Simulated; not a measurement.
## A run on Ti3AlC that went wrong

Intended: Ti3AlC, PBE, plane waves and PAW. The input:

```yaml
crystal:
  lattice:
    - [7.8800426511, 0.0, 0.0]
    - [0.0, 7.8800426511, 0.0]
    - [0.0, 0.0, 7.8800426511]
  atoms:
    - { symbol: Ti, position: [0.5, 0.5, 0.0] }
    - { symbol: Ti, position: [0.5, 0.0, 0.5] }
    - { symbol: Ti, position: [0.0, 0.5, 0.5] }
    - { symbol: Al, position: [0.0, 0.0, 0.0] }
    - { symbol: C, position: [0.5, 0.5, 0.5] }
basis:
  ecutwfc: 420
kpoints:
  mp_grid: { grid: [4, 4, 4] }
hamiltonian:
  xc: pbe
scf:
  occupations: { method: gaussian, width: 0.1 }
  max_iter: 85
output:
  forces: true
  stress: true
  eigenvalues: true
```

Command:

```bash
dft run input.yaml --threads 1 --pin off --max-ram 2560MiB --backend cpu --events-out ev --progress --plain --runs-dir out
```

From the log (HF is the Harris–Foulkes energy, dr2 the density residual in eV):

```text
band count auto-derived: 35, from the close of a first SCF at 27 (N_el = 43.0; filled up to band 22; 27 by the electrons, moments and atoms)
Pseudopotential: Ti, paw, valence charge 12, recommended cutoff 420 eV (normal)
Pseudopotential: Al, paw, valence charge 3, recommended cutoff 420 eV (normal)
Pseudopotential: C, paw, valence charge 4, recommended cutoff 420 eV (normal)
Crystal: 5 atoms, lattice volume = 489.312 Å³
Basis set: ecut = 420 eV, 9627 PW (Γ), exchange–correlation on 108×108×108 points (8 copies of the dense FFT grid, shifted against one another)
Bands: 27, of which v1, the nominal top of the filled ones, is band 22 counted from 1 (21 counted from 0)
Symmetry: 48 space group operations
Space group: Pm-3m (ITA 221), of the structure as read, at distance tolerance 7.9e-5 Å
k-points: 10 of 64
Initial density: superposition of atomic densities, corrected by the library's trained network
SCF iter   1: HF=-8260.369500 eV  Δρ=1.36e-2  dr2=1.50e0
SCF iter   2: HF=-8260.382396 eV  Δρ=2.48e-2  dr2=1.74e0
SCF iter   3: HF=-8260.420520 eV  Δρ=2.33e-2  dr2=1.39e0
SCF iter   4: HF=-8260.252031 eV  Δρ=5.34e-3  dr2=7.88e-2
   ...
SCF iter  18: HF=-8260.296060 eV  Δρ=2.73e-5  dr2=6.19e-6
SCF iter  19: HF=-8260.296060 eV  Δρ=9.88e-6  dr2=4.39e-7
SCF iter  20: F=-8260.296060 eV  HF=-8260.296060 eV  Δρ=1.83e-6  dr2=3.16e-8
SCF 1, on 27 bands, converged in 20 iterations: F = -8260.296060 eV; the run's SCF on all bands comes behind
The result of the SCF on 27 bands, without a stress, told ahead of the SCF on all bands, whose result is the run's:
SCF converged after 20 iterations
Free energy (F): -8260.296060 eV
E sigma→0 (E₀):  -8260.177862 eV
Entropy (-TS):   -0.236396 eV (-47.279 meV/atom)
Fermi energy:    -0.900610 eV
--- Forces (eV/Å), atoms counted from 1 ---
  atom   1  Ti     0.00000000    -0.00000000     0.00000000
  atom   2  Ti     0.00000000    -0.00000000     0.00000000
  atom   3  Ti     0.00000000    -0.00000000     0.00000000
  atom   4  Al    -0.00000000    -0.00000000     0.00000000
  atom   5  C      0.00000000     0.00000000     0.00000000
```

Question: What is the cause?
A. No spin polarisation on a magnet
B. A Hubbard U on a species that isn't in the cell
C. Lattice vectors in bohr read as angstrom
D. No empty bands beside a smearing
E. A key that the program doesn't know

Answer: C. Every length is 1.89 times too long, so the atoms are nearly free. The cure is the vectors in angstrom.

The change to the input (which also takes the mesh and iteration limit of the reference run):

```diff
 crystal:
   lattice:
-    - [7.8800426511, 0.0, 0.0]
-    - [0.0, 7.8800426511, 0.0]
-    - [0.0, 0.0, 7.8800426511]
+    - [4.16993733, 0.0, 0.0]
+    - [0.0, 4.16993733, 0.0]
+    - [0.0, 0.0, 4.16993733]
 kpoints:
-  mp_grid: { grid: [4, 4, 4] }
+  mp_grid: { grid: [8, 8, 8] }
 scf:
-  max_iter: 85
```

With the mended input the run converges and gives no gap, a pressure of 1.00 GPa. The faulty run's energy lay 6.06 eV per atom higher.

The mended run took 9.3 s on 1 thread of Intel(R) Xeon(R) Processor @ 2.50GHz (Skylake/Cascade Lake), on a shared host, peak memory 0.39 GiB.